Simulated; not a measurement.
**FeSi2 (Linzhiite): the effect of fixed moment**

The system is FeSi2 (Linzhiite).

```
CELL_PARAMETERS angstrom
2.68400 0.00000 0.00000
0.00000 2.68400 0.00000
0.00000 0.00000 5.12800
ATOMIC_POSITIONS crystal
Fe 0.00000 0.00000 0.00000
Si 0.50000 0.50000 0.73000
Si 0.50000 0.50000 0.27000
```

Alike in all runs:

* Program: an electronic-structure code
* Task: single point
* Functional: PBE
* Potentials or basis: built-in PAW
* Cutoff: 420 eV (not typed: the program's choice for these potentials)
* k mesh: 8 × 8 × 5
* Occupations: fermi-dirac, width 0.05 eV

Task: One run gave: energy over the lowest run 1564.4 meV/atom; pressure 47.7 GPa; largest force 3.07 eV/Å. Which fixed moment did it use?
A. 2.2
B. 0
C. 6
D. 4.5
E. 3

Result: D.

```tsv
fixed moment	spin	starting moments	energy over the lowest run (meV/atom)	pressure (GPa)	largest force (eV/Å)
0	collinear spin, program default start	-	0.0	3.7	0.44
0.8	collinear spin, ferromagnetic start	[0.8, 0.0, 0.0] μB	63.3	6.2	0.34
1.5	collinear spin, ferromagnetic start	[1.5, 0.0, 0.0] μB	161.5	10.6	0.59
2.2	collinear spin, ferromagnetic start	[2.2, 0.0, 0.0] μB	351.5	18.3	1.15
3	collinear spin, ferromagnetic start	[3.0, 0.0, 0.0] μB	691.9	28.5	2.01
3.8	collinear spin, ferromagnetic start	[3.8, 0.0, 0.0] μB	1120.2	38.5	2.58
4.5	collinear spin, ferromagnetic start	[4.5, 0.0, 0.0] μB	1564.4	47.7	3.07
6	collinear spin, ferromagnetic start	[6.0, 0.0, 0.0] μB	2734.2	64.6	3.14
```

Caveats: the total moment is fixed, so each spin has its own Fermi level; the thresholds are loose for stress; forces of over 1 eV/Å show positions far from the minimum, so gaps and moduli don't describe the material at rest (some runs); the pressure on the cell as given is tens of GPa (some runs).

Run times: 8 timed runs behind this (PBE single point; inputs of 3 atoms) took 0.99 to 3.2 s of wall time each (median 2.4 s), on 2 threads of Arm Neoverse V2. Launch command: `dft run input.yaml --threads 2 --pin off --max-ram 5632MiB --backend cpu --events-out ev --progress --plain --runs-dir out`. The hosts were shared, and the program was a development build.
